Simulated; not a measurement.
# LaI2 (I4/mmm): further runs

The runs below take LaI2 through single point, equation of state, with PBEsol+U.

Program: an electronic-structure code. These are calculated values, not measurements. Logs are shortened: lines on timing, memory, paths and dates and some standing lists are left out, and cuts for length are marked.

## 1. The crystal as given

It takes space group I4/mmm (No. 139, tetragonal). Conventional cell: a = 3.922 Å, b = 3.922 Å, c = 13.970 Å, α = 90.00°, β = 90.00°, γ = 90.00°. La (site symmetry 4/mmm) has 8 I at 3.35 Å as nearest neighbours. I (site symmetry 4mm) has 4 La at 3.35 Å and 1 I at 3.77 Å as nearest neighbours.

## 2. Single point, PBEsol+U, 33.67 Å³/atom (volume scaled by 0.94)

input.yaml

```yaml
crystal:
  lattice:
    - [-1.9209683592, 1.9209683592, 6.8424089694]
    - [1.9209683592, -1.9209683592, 6.8424089694]
    - [1.9209683592, 1.9209683592, -6.8424089694]
  atoms:
    - { symbol: La, position: [0.0, 0.0, 0.0] }
    - { symbol: I, position: [0.635, 0.635, 0.0] }
    - { symbol: I, position: [0.365, 0.365, 0.0] }
hamiltonian:
  xc: pbesol
  pseudopotentials: { kind: paw }
  hubbard: { sites: [{ species: La, l: f, u_eff: 6.0 }] }
kpoints:
  mp_grid: { grid: [10, 10, 10] }
scf:
  occupations: { method: fermi_dirac, width: 0.02 }
output:
  forces: true
  stress: true
  eigenvalues: true
```

Potentials or basis: built-in PAW.

The run is started by

```console
$ dft run input.yaml --threads 2 --pin off --max-ram 5632MiB --backend cpu --events-out ev --progress --plain --runs-dir out
```

Output:

```text
Warning: RAYON_NUM_THREADS=2 ignored (pool sized by the plan → 2); use --threads N
basis.fft_grid_basis auto: the FFT boxes are laid along the combinations [[1, 0, 1], [0, 1, 1], [0, 0, 1]] of the cell's own vectors, 3.842, 3.842 and 7.362 Å long. The dense box has 27×27×50 points. Along the cell's own vectors, as sized, it would have 50×50×50, 3.43 times as many. Of the 16 symmetry operations that the crystal satisfies within crystal.symmetry.tolerance (time reversal apart; of a slab, those that keep its plane) the dense box along the cell's own vectors carries 16, and the one as laid loses 12 of those. basis.fft_grid_basis: typed keeps the cell's own vectors: state it where this run's energies or levels are differenced outside the engine with another run's, or held beside a run that keeps those vectors.
La: projections on atomic orbitals take those of the free atom [Kr 4d10] 4f0 5s2 5p6 5d1 6s2, of charge +0.00 (hamiltonian.pseudopotentials.projection_atoms); the dataset's partial waves leave at most 1.9e-5 of an orbital's norm unspanned inside its sphere
I: projections on atomic orbitals take those of the free atom [Kr] 4d10 5s2 5p5, of charge +0.00 (hamiltonian.pseudopotentials.projection_atoms); the dataset's partial waves leave at most 9.4e-6 of an orbital's norm unspanned inside its sphere
Engine: dft, aarch64-unknown-linux-gnu
Pseudopotentials: kind: paw
Pseudopotential: La, paw, valence charge 11, recommended cutoff 420 eV (normal), La.paw
Pseudopotential: I, paw, valence charge 17, recommended cutoff 420 eV (normal), I.paw
Functional definition: PBEsol
  exchange = pbesol_x
  correlation = pbesol_c
Crystal: 3 atoms, lattice volume = 100.997 Å³
Basis set: ecut = 420 eV, 1963 PW (Γ), FFT grids on a1+a3, a2+a3, a3, exchange–correlation on 54×54×100 points (8 copies of the dense FFT grid, shifted against one another)
Bands: 27, of which v1, the nominal top of the filled ones, is band 23 counted from 1 (22 counted from 0)
Symmetry: 16 space group operations
Space group: I4/mmm (ITA 139), of the structure as read, at distance tolerance 4.7e-5 Å
k-points: 102 of 1000
Non-local potential: La, projectors of the file, l = 0: 3, l = 1: 2, l = 2: 2, l = 3: 3
Non-local potential: I, projectors of the file, l = 0: 2, l = 1: 2, l = 2: 2, l = 3: 2
PAW form: soft (Blöchl's): semilocal exchange-correlation on the pseudo side does not see the compensation charge
PAW frozen core: La, regenerated for the run's functional, and the local potential with it (the file was generated under x = pbe(κ = 0.804, μ = 0.2195149727645171), c = pbe(β = 0.06672455060314922))
PAW frozen core: I, regenerated for the run's functional, and the local potential with it (the file was generated under x = pbe(κ = 0.804, μ = 0.2195149727645171), c = pbe(β = 0.06672455060314922))
PAW one-centre angular grid: La, 590 points (default); XC on 64 Gauss nodes
PAW one-centre angular grid: I, 590 points (default); XC on 64 Gauss nodes
Initial density: superposition of atomic densities (chi_scale 0.1, normalization cell, long waves of neutral atoms under a Hubbard term (reshape's long-wave potential 0.06 eV rms, cloud 3.46 Å wide))
Initial wavefunctions: pseudopotential atomic-orbital guess
Functional: x = pbesol(κ = 0.804, μ = 0.12345679012345678), c = pbesol(β = 0.046)
SCF iter   1: F=—  HF=-21036.240090 eV  |F-HF|=—  |Δ(HF+E_count)|=         —  Δρ=8.14e-2  dr2=3.93e1  ethr=3.10e-3  ⟨swp⟩=6.0  Hψ=10818  notcnv=0
preconditioner: auto → Kerker (q_TF=auto, 2.384 Å⁻¹)  [metal: Δε(μ)=0.005 eV  Ē_g=5.594 eV  σ=0.020 eV  W_gap=0.06  n_scr=24 (ndim 8)  ℏωp=15.2 eV  f_vac=0.000  D(μ)=3.48/eV (n_scr^D=32)]
SCF iter   2: F=—  HF=-21031.566743 eV  |F-HF|=—  |Δ(HF+E_count)|=    4.67e0  Δρ=3.26e-2  dr2=8.09e0  ethr=3.10e-3  ⟨swp⟩=5.5  Hψ=8361  notcnv=0  defer=20
SCF iter   3: F=—  HF=-21030.266892 eV  |F-HF|=—  |Δ(HF+E_count)|=    1.30e0  Δρ=1.40e-2  dr2=1.88e0  ethr=3.10e-3  ⟨swp⟩=5.1  Hψ=5884  notcnv=0  defer=24
SCF iter   4: F=—  HF=-21029.888742 eV  |F-HF|=—  |Δ(HF+E_count)|=   3.78e-1  Δρ=6.39e-3  dr2=1.58e-1  ethr=3.10e-3  ⟨swp⟩=5.4  Hψ=5536  notcnv=0  defer=28
SCF iter   5: F=—  HF=-21029.857606 eV  |F-HF|=—  |Δ(HF+E_count)|=   3.11e-2  Δρ=1.59e-3  dr2=4.30e-3  ethr=3.51e-4  ⟨swp⟩=5.5  Hψ=5189  notcnv=0  defer=32
SCF iter   6: F=—  HF=-21029.860137 eV  |F-HF|=—  |Δ(HF+E_count)|=   2.53e-3  Δρ=6.19e-4  dr2=5.84e-4  ethr=9.55e-6  ⟨swp⟩=2.8  Hψ=4480  notcnv=0  defer=30
SCF iter   7: F=—  HF=-21029.860315 eV  |F-HF|=—  |Δ(HF+E_count)|=   1.78e-4  Δρ=2.41e-4  dr2=8.31e-5  ethr=1.30e-6  ⟨swp⟩=3.0  Hψ=4961  notcnv=0  defer=27
SCF iter   8: F=—  HF=-21029.860316 eV  |F-HF|=—  |Δ(HF+E_count)|=   5.70e-7  Δρ=5.37e-5  dr2=5.70e-6  ethr=1.85e-7  ⟨swp⟩=3.2  Hψ=5356  notcnv=0  defer=26
SCF iter   9: F=—  HF=-21029.860315 eV  |F-HF|=—  |Δ(HF+E_count)|=   9.47e-7  Δρ=1.51e-5  dr2=2.52e-7  ethr=1.27e-8  ⟨swp⟩=2.0  Hψ=3592  notcnv=0  defer=25
SCF iter  10: F=-21029.860315 eV  HF=-21029.860315 eV  |F-HF|=9.12e-9  |Δ(HF+E_count)|=   1.20e-7  Δρ=3.69e-6  dr2=1.46e-8  ethr=2.22e-10  ⟨swp⟩=13.0  Hψ=18587  notcnv=0
SCF 1 converged in 10 iterations: F = -21029.860315 eV  dr2 = 1.46e-8
SCF converged after 10 iterations
Free energy (F): -21029.860315 eV
Harris-Foulkes:  -21029.860315 eV  (|F-HF|=9.12e-9)
Internal energy: -21029.859667 eV  (E = F + TS)
E sigma→0 (E₀):  -21029.859991 eV
Entropy (-TS):   -0.000648 eV (-0.216 meV/atom)
Fermi energy:    10.717779 eV
--- Per-component energies (eV) ---
  E_band       = -715.908163
  E_kinetic    = 575.188800
  E_local      = -4029.072592  (includes V_loc(G=0)·N_el)
  E_nonlocal   = -82.606268
  E_hartree    = 2063.132854
  E_xc         = -395.336845
  E_vxc        = -407.632461  (∫ρ·V_xc dr)
  E_hubbard    = 0.232471  (on-site DFT+U / exact-exchange correction)
  E_vhub       = 0.230474  (the Hubbard potential's part of the band-sum identity)
  E_paw        = -14800.870304  (= ΣΔE_a)
  E_vpaw       = -898.285468  (= ΣTr[D̂ρ^β])
  E_aug_tail   = 0.000006  (compensation charges beyond the density's cutoff)
  E_ewald      = -4361.521583
  E_core_change = 0.993794  (= ΣΔE_core)
  E_smearing   = -0.000648  (= −TS)
  E_closure    = -0.000000  (closes the sum)
  Σ components = -21029.860315   (vs F -21029.860315, Δ=0.00e0)
--- Forces (eV/Å), atoms counted from 1 ---
  atom   1  La    -0.00000000     0.00000000     0.00000000
  atom   2  I      0.00000000    -0.00000000     0.27850022
  atom   3  I      0.00000000     0.00000000    -0.27850022
  max |Σ_I F_I| component: 5.55e-17 eV/Å
--- Stress (GPa, compression-positive) ---
        2.467227       0.000000      -0.000000
        0.000000       2.467227       0.000000
        0.000000       0.000000       2.350911
  P = ⅓ Tr σ = 2.4285 GPa (24.285 kbar)
--- Band table (eV; the first three rows and the last of 102) ---
  k-point 0: bands = ["-35.3762", "-35.3759", "-35.3728", "-35.3728", "-35.3635", "-35.3635", "-35.3634", "-35.3634", "-35.3605", "-35.3580", "-22.9886", "-7.0419", "-6.3437", "-6.3437", "-3.9043", "-2.7819", "4.5908", "7.4623", "7.4623", "8.2673", "8.2673", "8.4766", "9.2632", "11.6069", "13.1208", "13.6901", "13.7075"]
  k-point 1: bands = ["-35.3763", "-35.3761", "-35.3725", "-35.3724", "-35.3636", "-35.3635", "-35.3635", "-35.3634", "-35.3603", "-35.3579", "-22.9780", "-6.9914", "-6.4793", "-6.4024", "-3.7074", "-2.8174", "4.8115", "7.1008", "7.4812", "7.5587", "7.7984", "8.3436", "9.9554", "11.7151", "13.2919", "13.5743", "13.9438"]
  k-point 2: bands = ["-35.3766", "-35.3765", "-35.3714", "-35.3714", "-35.3639", "-35.3637", "-35.3636", "-35.3633", "-35.3599", "-35.3575", "-22.9507", "-6.8679", "-6.7226", "-6.5517", "-3.3263", "-2.8668", "5.2339", "6.3467", "6.5677", "7.2089", "7.2248", "8.1969", "11.1722", "11.6639", "13.0154", "13.0438", "13.7424"]
  k-point 101: bands = ["-35.3761", "-35.3761", "-35.3730", "-35.3727", "-35.3639", "-35.3639", "-35.3629", "-35.3629", "-35.3605", "-35.3580", "-22.9885", "-7.0610", "-6.3439", "-6.3439", "-3.6131", "-3.1223", "5.7352", "6.6319", "7.7714", "7.7714", "7.9059", "7.9059", "9.2439", "11.1425", "13.7104", "13.8501", "14.3933"]
Occupation matrices written to <dir>
```

It took 14 s on 2 threads of Arm Neoverse V2, shared host; peak memory 0.74 GiB.

What came out:

```
Free energy            : -21029.8603 eV
Pressure               : 2.4 GPa
Largest force          : 0.279 eV/Å
Band gap on the k mesh : none (metal or under the smearing width)
```

Caveat: the magnetic or orbital state may not be the lowest; an odd number of electrons without spin polarisation forces a metal; a magnetic or distorted state may lie lower; U without spin polarisation on a metal has little footing; the PAW data sets come from PBE, with cores solved anew for the run's functional, which leaves a small shift of forces and pressure.

## 3. Single point, PBEsol+U, 34.38 Å³/atom (volume scaled by 0.96)

Changes to input.yaml since step 2:

```diff
@@ -2,5 +2,5 @@
   lattice:
-    - [-1.9209683592, 1.9209683592, 6.8424089694]
-    - [1.9209683592, -1.9209683592, 6.8424089694]
-    - [1.9209683592, 1.9209683592, -6.8424089694]
+    - [-1.9344967511, 1.9344967511, 6.8905965357]
+    - [1.9344967511, -1.9344967511, 6.8905965357]
+    - [1.9344967511, 1.9344967511, -6.8905965357]
   atoms:
```

Potentials or basis: built-in PAW.

The run is started by

```console
$ dft run input.yaml --threads 2 --pin off --max-ram 5632MiB --backend cpu --events-out ev --progress --plain --runs-dir out
```

Run time: 14 s. Hardware: 2 threads of Arm Neoverse V2, shared host; peak memory 0.75 GiB.

It converged, with:

```
Free energy            : -21029.8857 eV
Pressure               : 1.4 GPa
Largest force          : 0.155 eV/Å
Band gap on the k mesh : none (metal or under the smearing width)
```

Caveat: the magnetic or orbital state may not be the lowest; an odd number of electrons without spin polarisation forces a metal; a magnetic or distorted state may lie lower; U without spin polarisation on a metal has little footing; the PAW data sets come from PBE, with cores solved anew for the run's functional, which leaves a small shift of forces and pressure.

## 4. Single point, PBEsol+U, 35.10 Å³/atom (volume scaled by 0.98)

Changes to input.yaml since step 3:

```diff
@@ -2,5 +2,5 @@
   lattice:
-    - [-1.9344967511, 1.9344967511, 6.8905965357]
-    - [1.9344967511, -1.9344967511, 6.8905965357]
-    - [1.9344967511, 1.9344967511, -6.8905965357]
+    - [-1.9478385296, 1.9478385296, 6.9381193928]
+    - [1.9478385296, -1.9478385296, 6.9381193928]
+    - [1.9478385296, 1.9478385296, -6.9381193928]
   atoms:
```

The run is started by

```console
$ dft run input.yaml --threads 2 --pin off --max-ram 5632MiB --backend cpu --events-out ev --progress --plain --runs-dir out
```

Wall time 15 s (2 threads of Arm Neoverse V2, shared host); peak memory 0.76 GiB.

Results (log left out):

| Item | Value |
| --- | --- |
| Free energy | -21029.8976 eV |
| Pressure | 0.4 GPa |
| Largest force | 0.042 eV/Å |
| Band gap on the k mesh | none (metal or under the smearing width) |

Caveat: the magnetic or orbital state may not be the lowest; an odd number of electrons without spin polarisation forces a metal; a magnetic or distorted state may lie lower; U without spin polarisation on a metal has little footing; the PAW data sets come from PBE, with cores solved anew for the run's functional, which leaves a small shift of forces and pressure.

## 5. Single point, PBEsol+U, 35.81 Å³/atom

Changes to input.yaml since step 4:

```diff
@@ -2,5 +2,5 @@
   lattice:
-    - [-1.9478385296, 1.9478385296, 6.9381193928]
-    - [1.9478385296, -1.9478385296, 6.9381193928]
-    - [1.9478385296, 1.9478385296, -6.9381193928]
+    - [-1.961, 1.961, 6.985]
+    - [1.961, -1.961, 6.985]
+    - [1.961, 1.961, -6.985]
   atoms:
```

The run is started by

```console
$ dft run input.yaml --threads 2 --pin off --max-ram 5632MiB --backend cpu --events-out ev --progress --plain --runs-dir out
```

It took 16 s on 2 threads of Arm Neoverse V2, shared host; peak memory 0.77 GiB.

Results (log left out):

* Free energy: -21029.8976 eV
* Pressure: -0.4 GPa
* Largest force: 0.062 eV/Å
* Band gap on the k mesh: none (metal or under the smearing width)

Caveat: the magnetic or orbital state may not be the lowest; an odd number of electrons without spin polarisation forces a metal; a magnetic or distorted state may lie lower; U without spin polarisation on a metal has little footing; the PAW data sets come from PBE, with cores solved anew for the run's functional, which leaves a small shift of forces and pressure.

## 6. Single point, PBEsol+U, 36.53 Å³/atom (volume scaled by 1.02)

Changes to input.yaml since step 5:

```diff
@@ -2,5 +2,5 @@
   lattice:
-    - [-1.961, 1.961, 6.985]
-    - [1.961, -1.961, 6.985]
-    - [1.961, 1.961, -6.985]
+    - [-1.9739871334, 1.9739871334, 7.0312596263]
+    - [1.9739871334, -1.9739871334, 7.0312596263]
+    - [1.9739871334, 1.9739871334, -7.0312596263]
   atoms:
```

Potentials or basis: built-in PAW.

The run is started by

```console
$ dft run input.yaml --threads 2 --pin off --max-ram 5632MiB --backend cpu --events-out ev --progress --plain --runs-dir out
```

It took 16 s on 2 threads of Arm Neoverse V2, shared host; peak memory 0.78 GiB.

Results (log left out):

```
Free energy            : -21029.8869 eV
Pressure               : -1.2 GPa
Largest force          : 0.157 eV/Å
Band gap on the k mesh : none (metal or under the smearing width)
```

Caveat: the magnetic or orbital state may not be the lowest; an odd number of electrons without spin polarisation forces a metal; a magnetic or distorted state may lie lower; U without spin polarisation on a metal has little footing; the PAW data sets come from PBE, with cores solved anew for the run's functional, which leaves a small shift of forces and pressure.

## 7. Single point, PBEsol+U, 37.25 Å³/atom (volume scaled by 1.04)

Changes to input.yaml since step 6:

```diff
@@ -2,5 +2,5 @@
   lattice:
-    - [-1.9739871334, 1.9739871334, 7.0312596263]
-    - [1.9739871334, -1.9739871334, 7.0312596263]
-    - [1.9739871334, 1.9739871334, -7.0312596263]
+    - [-1.9868055909, 1.9868055909, 7.0769184357]
+    - [1.9868055909, -1.9868055909, 7.0769184357]
+    - [1.9868055909, 1.9868055909, -7.0769184357]
   atoms:
```

The run is started by

```console
$ dft run input.yaml --threads 2 --pin off --max-ram 5632MiB --backend cpu --events-out ev --progress --plain --runs-dir out
```

Run time: 16 s. Hardware: 2 threads of Arm Neoverse V2, shared host; peak memory 0.79 GiB.

Results (log left out):

```
Free energy            : -21029.8668 eV
Pressure               : -1.8 GPa
Largest force          : 0.245 eV/Å
Band gap on the k mesh : none (metal or under the smearing width)
```

Caveat: the magnetic or orbital state may not be the lowest; an odd number of electrons without spin polarisation forces a metal; a magnetic or distorted state may lie lower; U without spin polarisation on a metal has little footing; the PAW data sets come from PBE, with cores solved anew for the run's functional, which leaves a small shift of forces and pressure.

## 8. Single point, PBEsol+U, 37.96 Å³/atom (volume scaled by 1.06)

Changes to input.yaml since step 7:

```diff
@@ -2,5 +2,5 @@
   lattice:
-    - [-1.9868055909, 1.9868055909, 7.0769184357]
-    - [1.9868055909, -1.9868055909, 7.0769184357]
-    - [1.9868055909, 1.9868055909, -7.0769184357]
+    - [-1.9994607448, 1.9994607448, 7.1219955646]
+    - [1.9994607448, -1.9994607448, 7.1219955646]
+    - [1.9994607448, 1.9994607448, -7.1219955646]
   atoms:
```

The run is started by

```console
$ dft run input.yaml --threads 2 --pin off --max-ram 5632MiB --backend cpu --events-out ev --progress --plain --runs-dir out
```

Run time: 16 s. Hardware: 2 threads of Arm Neoverse V2, shared host; peak memory 0.79 GiB.

Results (log left out):

| Item | Value |
| --- | --- |
| Free energy | -21029.8382 eV |
| Pressure | -2.4 GPa |
| Largest force | 0.326 eV/Å |
| Band gap on the k mesh | none (metal or under the smearing width) |

Caveat: the magnetic or orbital state may not be the lowest; an odd number of electrons without spin polarisation forces a metal; a magnetic or distorted state may lie lower; U without spin polarisation on a metal has little footing; the PAW data sets come from PBE, with cores solved anew for the run's functional, which leaves a small shift of forces and pressure.

## 9. Equation of state, PBEsol+U

Potentials or basis: built-in PAW.

No new run: the results of the series are fitted here.

Results:

```yaml
Equilibrium_volume: 35.45 Å³/atom
Bulk_modulus_at_fixed_shape_and_positions: 42 GPa
Pressure_derivative_of_the_bulk_modulus: 4.7
```

Energy against volume, from the lowest point:
| volume (Å³/atom) | energy (meV/atom) |
| --- | --- |
| 33.666 | 12.43 |
| 34.382 | 3.98 |
| 35.098 | 0.00 |
| 35.815 | 0.00 |
| 36.531 | 3.56 |
| 37.247 | 10.27 |
| 37.963 | 19.81 |

Caveat: the magnetic or orbital state may not be the lowest; the cell was scaled at fixed shape and fractional positions, which overstates the stiffness of a crystal with free parameters, most of all of layers and chains.
